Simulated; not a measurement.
Crystal: GeSe.

```
Se Ge
1.0
    10.79000    0.00000    0.00000
     0.00000    3.82000    0.00000
     0.00000    0.00000    4.38000
Se Ge
4 4
Direct
  0.14800 0.25000 0.50300
  0.64800 0.25000 0.99700
  0.35200 0.75000 0.00300
  0.85200 0.75000 0.49700
  0.87900 0.25000 0.10600
  0.37900 0.25000 0.39400
  0.62100 0.75000 0.60600
  0.12100 0.75000 0.89400
```

| Item | Value |
| --- | --- |
| Program | unnamed code |
| Task | single point |
| Functional | PBE |
| Potentials or basis | all-electron LAPW, scalar-relativistic |
| Cutoff | 280 eV (chosen from the basis error) |
| Basis error allowed | 0.001 eV/atom |
| k mesh | 3 × 7 × 6 |
| Occupations | fermi-dirac, width 0.05 eV |
| Spin | no spin polarisation |

On this cell: pressure 3.2 GPa; largest force 0.252 eV/Å; band gap on the k mesh 0.64 eV, indirect (least direct gap 0.74 eV).

The same run follows on a disturbed copy (atoms moved at random, drawn with an rms of 0.05 Å):

```
Se Ge
1.0
    10.79000    0.00000    0.00000
     0.00000    3.82000    0.00000
     0.00000    0.00000    4.38000
Se Ge
4 4
Direct
  0.14429 0.25738 0.50945
  0.64440 0.24965 0.99825
  0.34970 0.74077 0.00189
  0.84708 0.74619 0.48771
  0.87801 0.25006 0.11325
  0.37794 0.25097 0.39055
  0.61839 0.76046 0.61234
  0.12025 0.75127 0.89092
```

What changes?

The energy moves by +4.6 meV/atom; pressure 3.7 GPa; largest force 0.554 eV/Å; band gap on the k mesh 0.68 eV, indirect (least direct gap 0.76 eV).

Forces in eV/Å, atoms in the order of the input:
```
Se  -0.090 -0.175 -0.304
Se  -0.088  0.116  0.068
Se   0.301  0.214 -0.041
Se   0.332  0.091  0.434
Ge   0.132 -0.058 -0.355
Ge   0.098 -0.119  0.085
Ge  -0.343 -0.151 -0.140
Ge  -0.343  0.082  0.253
```

Stress tensor (GPa, compression positive):
```
3.69 0.14 0.04
0.14 3.78 0.21
0.04 0.21 3.62
```

Caveats: an odd mesh through Γ misses points on the zone boundary, where band edges often lie.

Cost: of two timed runs behind this (PBE single point; inputs of 8 atoms), the shorter took 57 s of wall time and the longer 3.5 min, on 4 threads of Intel Xeon at 2.7 GHz. Launch command: `dft run input.yaml --threads 4 --pin off --max-ram 12288MiB --backend cpu --events-out ev --progress --plain --runs-dir out`. The hosts were shared, and the program was a development build.
